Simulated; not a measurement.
VP, a database entry at a rescaled volume

```
V P
1.0
     3.21493    0.00000    0.00000
    -1.60746    2.78421    0.00000
     0.00000    0.00000    6.28832
V P
2 2
Direct
  0.00000 0.00000 0.00000
  0.00000 0.00000 0.50000
  0.33333 0.66667 0.25000
  0.66667 0.33333 0.75000
```

Method: r2SCAN, no spin polarisation; PAW, plane waves to 500 eV, 12×12×6 Γ-centred mesh, gaussian occupations (width 0.0245 eV), atoms fixed.

(1) What do density and ELF say about some of the short contacts?

(2) Is it stable against the elements?

(3) What happens at the Fermi level?

(4) Is the cell too large or too small?

(5) Give the Bader charges.

Origin: a database entry at a rescaled volume. Caveats: no spin polarisation, so a magnetic state may lie lower.

Results:

(1) V–P at 2.43 Å: least valence density 0.25 e/Å³ and ELF 0.17 there. Both are smooth PAW fields, read partly inside the augmentation spheres.

(2) -0.86 eV an atom against the elements' usual phases (free molecules for gases, crystals otherwise, with no correction for O₂ or N₂), so it is bound against them; other compounds may still compete. Relaxing would lower it.

(3) It is a metal, with about 2.6 states/eV a cell as the mean within 0.25 eV of the Fermi level, mostly V d (91 %).

(4) The pressure is -9.4 GPa (compression positive), so with the atoms held at these fractions the cell would first shrink. The principal stresses -11.1, -8.5, -8.5 GPa differ, so its shape would change too.

(5) Bader charges in e: V +1.21, P -1.21. In the mean V gives up most and P takes most.

Run time: the run behind this (4 atoms in its input) needed 49 s of wall time on one thread (processor not recorded). The program was a development build.
